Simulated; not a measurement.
## Levels of theory for BAs (zincblende)

From the experimental literature:
- lattice constant a: 4.7741 ± 0.0015 Å (cubic a at 100 K; 100 K; single-crystal XRD (Mo K-alpha); “Thermal expansion coefficients of high thermal conducting BAs and BP materials”, 2019, arxiv:1906.04101)
- band gap: 1.82 eV (indirect gap from Tauc plot of optical absorption; 300 K; UV-visible absorption, indirect Tauc plot; Extrapolated from an indirect Tauc plot at room temperature; samples show defect-related sub-gap absorption tails; phonon and exciton energies not separated; “Photoluminescence mapping and time-domain thermo-photoluminescence for rapid imaging and measurement of thermal conductivity of boron arsenide”, 2019, arxiv:1910.07149)
- band gap: about 2.02 eV (indirect gap from square root of absorption coefficient, average of three samples; 300 K; transmission and reflection spectroscopy; Extrapolated from square root of absorption coefficient; average of several samples; sub-gap absorption from bulk and surface defects; “Optical properties of cubic boron arsenide”, 2019, arxiv:1911.04914)
- band gap: about 4.12 eV (direct gap from square of absorption coefficient, average of two samples; 300 K; spectroscopic ellipsometry; Extrapolated from square of absorption coefficient from ellipsometry; average of two samples; excitonic effects may contribute near the direct edge; “Optical properties of cubic boron arsenide”, 2019, arxiv:1911.04914)

The calculated numbers come from a plane-wave code. The values are computed, non-magnetic.

BAs (zincblende), relaxed with r2SCAN. It is cubic, F-43m (No. 216); conventional cell a = 4.784 Å, 13.68 Å³ an atom. B is surrounded by 4 As at 2.07 Å; As is surrounded by 4 B at 2.07 Å.

Relaxed lattice by functional, symmetry kept:
```tsv
functional	k mesh	a (Å)	volume (Å³/atom)
PBE	8×8×8	4.809	13.90
r2SCAN	8×8×8	4.784	13.68
PBEsol	8×8×8	4.768	13.55
LDA	8×8×8	4.733	13.25
HSE06	6×6×6	4.772	13.58
```

Gaps on the r2SCAN cell, each the least over its mesh and the special points:
```json
{"level": "LDA", "k mesh": "10×10×10", "gap (eV)": "1.13", "kind": "indirect", "edges": "Γ → Γ–X (0.80)", "least direct gap (eV)": "3.25", "rough cost": "2.4 core-seconds"}
{"level": "PBE", "k mesh": "10×10×10", "gap (eV)": "1.19", "kind": "indirect", "edges": "Γ → Γ–X (0.80)", "least direct gap (eV)": "3.28", "rough cost": "3 core-seconds"}
{"level": "PBE+SOC", "k mesh": "10×10×10", "gap (eV)": "1.12", "kind": "indirect", "edges": "Γ → Γ–X (0.80)", "least direct gap (eV)": "3.07", "rough cost": "10 core-seconds"}
{"level": "r2SCAN", "k mesh": "10×10×10", "gap (eV)": "1.37", "kind": "indirect", "edges": "Γ → Γ–X (0.80)", "least direct gap (eV)": "3.44", "rough cost": "6 core-seconds"}
{"level": "r2SCANh", "k mesh": "6×6×6", "gap (eV)": "1.86", "kind": "indirect", "edges": "Γ → Γ–X (0.80)", "least direct gap (eV)": "3.99", "rough cost": "70 core-seconds"}
{"level": "HSE06", "k mesh": "6×6×6", "gap (eV)": "1.83", "kind": "indirect", "edges": "Γ → Γ–X (0.80)", "least direct gap (eV)": "4.11", "rough cost": "60 core-seconds"}
{"level": "HSE06+SOC", "k mesh": "6×6×6", "gap (eV)": "1.76", "kind": "indirect", "edges": "Γ → Γ–X (0.80)", "least direct gap (eV)": "3.90", "rough cost": "4 core-minutes"}
{"level": "DDH-PBE0", "k mesh": "6×6×6", "gap (eV)": "1.72", "kind": "indirect", "edges": "Γ → Γ–X (0.80)", "least direct gap (eV)": "3.88", "rough cost": "70 core-seconds"}
{"level": "PBE0", "k mesh": "6×6×6", "gap (eV)": "2.51", "kind": "indirect", "edges": "Γ → Γ–X (0.80)", "least direct gap (eV)": "4.79", "rough cost": "60 core-seconds"}
{"level": "r2SCAN0", "k mesh": "6×6×6", "gap (eV)": "2.60", "kind": "indirect", "edges": "Γ → Γ–X (0.80)", "least direct gap (eV)": "4.83", "rough cost": "70 core-seconds"}
{"level": "G0W0@PBE (81 empty bands, 120 eV, 6×6×6)", "k mesh": "6×6×6", "gap (eV)": "1.78", "kind": "–", "edges": "Γ → Γ–X (0.67) (mesh)", "least direct gap (eV)": "–", "rough cost": "40 core-seconds"}
{"level": "G0W0@PBE (202 empty bands, 220 eV, 6×6×6)", "k mesh": "6×6×6", "gap (eV)": "1.86", "kind": "–", "edges": "Γ → Γ–X (0.67) (mesh)", "least direct gap (eV)": "–", "rough cost": "4 core-minutes"}
```
PBE, PBE+SOC: smearing of 0.02 eV; the others have fixed occupations.
Wave cutoffs: 420 eV, 500 eV (r2SCAN, r2SCANh, r2SCAN0).
Points off the special ones are mesh points or PBE's searched band edges, reused at the other levels.
The G0W0 gap is PBE's gap over the path plus the quasiparticle shift read on the mesh. No extrapolation in bands, cutoff or mesh was made for G0W0.
Costs come from shared machines and give only the order; PBE's includes the band path. The runs had 4 threads of Arm Neoverse V1, on a shared host.

The HSE06 gap is indirect, 1.83 eV (Γ to Γ–X (0.80 of the way from Γ)), below the direct gap of 4.11 eV at Γ. Spin-orbit coupling changes the PBE gap by -0.06 eV, to 1.12 eV; at Γ the threefold valence level splits into a fourfold and a twofold level 0.21 eV apart, the fourfold one on top. Spin-orbit coupling changes the HSE06 gap by -0.07 eV, to 1.76 eV; at Γ the threefold valence level splits into a fourfold and a twofold level 0.23 eV apart, the fourfold one on top.

Set against the finite-basis gap of 1.86 eV from G0W0@PBE (202 empty bands, 220 eV, 6×6×6), the closest functional is r2SCANh, which differs by 0.00 eV, at about 13 times r2SCAN's cost; G0W0 itself took about 40 times r2SCAN's cost. The others: HSE06 -0.03, DDH-PBE0 -0.14, r2SCAN -0.49, PBE0 +0.65, PBE -0.67, LDA -0.73, r2SCAN0 +0.74 eV. The yardstick still moved by +0.08 eV in its last step of bands and cutoff, so this order can change. r2SCAN covers 29 % of the step from PBE to HSE06, while HSE06 needs about 10 times r2SCAN's cost (on a coarser mesh). Spin-orbit coupling moves the least or the direct gap by up to 0.22 eV, so it has to be included where a tenth of an eV counts. All these functionals give a gap of the same kind, indirect.

r2SCAN (ground state on 8×8×8): The clamped-ion dielectric constant comes out as 9.32 in all directions. Born charges, averaged over directions: B -0.37, As +0.37 e. PBE (ground state on 8×8×8): ε∞: 9.79 in all directions. Born charges, averaged over directions: B -0.49, As +0.49 e.

Set against measured values:
- Lattice constant a, measured 4.7741 Å: PBE 4.809 (+0.7 %), r2SCAN 4.784 (+0.2 %), PBEsol 4.768 (-0.1 %), LDA 4.733 (-0.9 %), HSE06 4.772 (0.0 %).
- Gap, measured 1.82 eV (indirect), the middle of 3 reports from 1.82 to 2.02 eV: LDA 1.13 (-0.69), PBE 1.19 (-0.63), PBE+SOC 1.12 (-0.70), r2SCAN 1.37 (-0.45), r2SCANh 1.86 (+0.04), HSE06 1.83 (+0.01), HSE06+SOC 1.76 (-0.06), DDH-PBE0 1.72 (-0.10), PBE0 2.51 (+0.69), r2SCAN0 2.60 (+0.78), G0W0@PBE (202 empty bands, 220 eV, 6×6×6) 1.86 (+0.04) eV.
- Direct gap, measured 4.12 eV: LDA 3.25 (-0.87), PBE 3.28 (-0.84), PBE+SOC 3.07 (-1.05), r2SCAN 3.44 (-0.68), r2SCANh 3.99 (-0.13), HSE06 4.11 (-0.01), HSE06+SOC 3.90 (-0.22), DDH-PBE0 3.88 (-0.24), PBE0 4.79 (+0.67), r2SCAN0 4.83 (+0.71) eV.
The calculated lattice is static; the measured one holds thermal expansion and zero-point motion. Measured gaps include zero-point and thermal shifts, optical ones also the exciton binding, and spin-orbit coupling, which only the levels marked +SOC hold. Reports marked as nanostructured, strained, doped, implanted or mixed samples, and transport gaps, were set aside.

The meshes of the hybrids are coarse, so their gaps aren't converged to the digits shown.
